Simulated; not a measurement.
Si:

```
Si
1.0
     2.62054    0.00000    0.00000
    -1.31027    2.26946    0.00000
     0.00000    0.00000    2.46635
Si
1
Direct
  0.00000 0.00000 0.00000
```

This isn't the form of Si at room conditions, which is diamond.

Program: an electronic-structure code. Alike in all runs: potentials or basis built-in PAW; no spin polarisation; cell as given; smearing fermi-dirac 0.05 eV.

Task: Order these runs on this cell by their pressure, lowest first.
A. level HF; k mesh 6 × 6 × 6; cutoff (eV) 420; mesh quality coarse
B. level r2SCAN; k mesh 12 × 12 × 11; cutoff (eV) 500; points for each segment of the path 14; mesh quality not flagged
C. level revPBE; k mesh 12 × 12 × 11; cutoff (eV) 420; points for each segment of the path 14; mesh quality not flagged

Result: B (1.9 GPa), C (4.2 GPa), A (10.7 GPa).

Caveats: some runs use coarse meshes; the PAW data sets come from PBE, with cores solved anew for the run's functional, which leaves a small shift of forces and pressure; the thresholds are loose for stress (some runs).

Runs at the PBE level aren't shown here.

Wall time of the runs: revPBE band structure, 0.98 s on 2 threads of Arm Neoverse V1; r2SCAN band structure, 2.1 s on 2 threads of Arm Neoverse V1; HF single point, 4 s on 2 threads of Arm Neoverse V2. Each time covers all that its run computed. The hosts were shared, so the times are rough. The program was a development build.
